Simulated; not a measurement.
## TePtSe under changes of volume

One of the cells (23.550 Å³/atom); the others are scaled copies at fixed shape and fractional positions:

```
Pt Te Se
1.0
     3.90767    0.00000    0.00000
    -1.95383    3.38414    0.00000
     0.00000    0.00000    5.34241
Pt Te Se
1 1 1
Cartesian
  0.0000 2.2561 5.3023
  0.0000 0.0000 1.3496
  1.9538 1.1280 4.0330
```

The cell comes from a database or a generator and needn't be the stable form of this composition.

```yaml
Program: an electronic-structure code
Functional: r2SCAN
Potentials_or_basis: built-in PAW
Cutoff: "500 eV (not typed: the program's choice for these potentials)"
k_mesh: 8 × 8 × 5
Occupations: fermi-dirac, width 0.05 eV
Spin: no spin polarisation
```

| volume (Å³/atom) | energy over the lowest point (meV/atom) | pressure (GPa) | largest force (eV/Å) |
| --- | --- | --- | --- |
| 22.137 | 33.59 | 8.0 | 0.866 |
| 22.608 | ? | ? | ? |
| 23.079 | 3.63 | 2.4 | 0.277 |
| 23.550 | 0.00 | 0.1 | 0.020 |
| 24.021 | 2.82 | -2.0 | 0.214 |
| 24.492 | 11.36 | -3.8 | 0.428 |
| 24.962 | 24.99 | -5.4 | 0.623 |

Q: What does the run at 22.608 Å³/atom give?

A: Energy over the lowest point 14.52 meV/atom; pressure 5.0 GPa; largest force 0.558 eV/Å.

Worked out: A Birch-Murnaghan fit of order 3 (a polynomial in V^(-2/3)) to the other rows has its minimum at 23.57 Å³/atom with B0 = V·E''(V) = 109 GPa and B' = 4.9 at fixed shape and positions, which overstates the stiffness. It gives 14.53 meV/atom at 22.608 Å³/atom, against the run's 14.52, and -dE/dV = 5.0 GPa, against 5.0.

Energies are extrapolated to zero smearing.

Caveats: the PAW data sets come from PBE, with cores solved anew for the run's functional, which leaves a small shift of forces and pressure.

Time and hardware: 7 timed runs behind this (r2SCAN single point; inputs of 3 atoms) took 15 to 23 s of wall time each (median 19 s), on 2 threads of Intel Xeon at 2.5 GHz (Skylake/Cascade Lake). Launch command: `dft run input.yaml --threads 2 --pin off --max-ram 5632MiB --backend cpu --events-out ev --progress --plain --runs-dir out`. The hosts were shared with other jobs. The program was a development build.
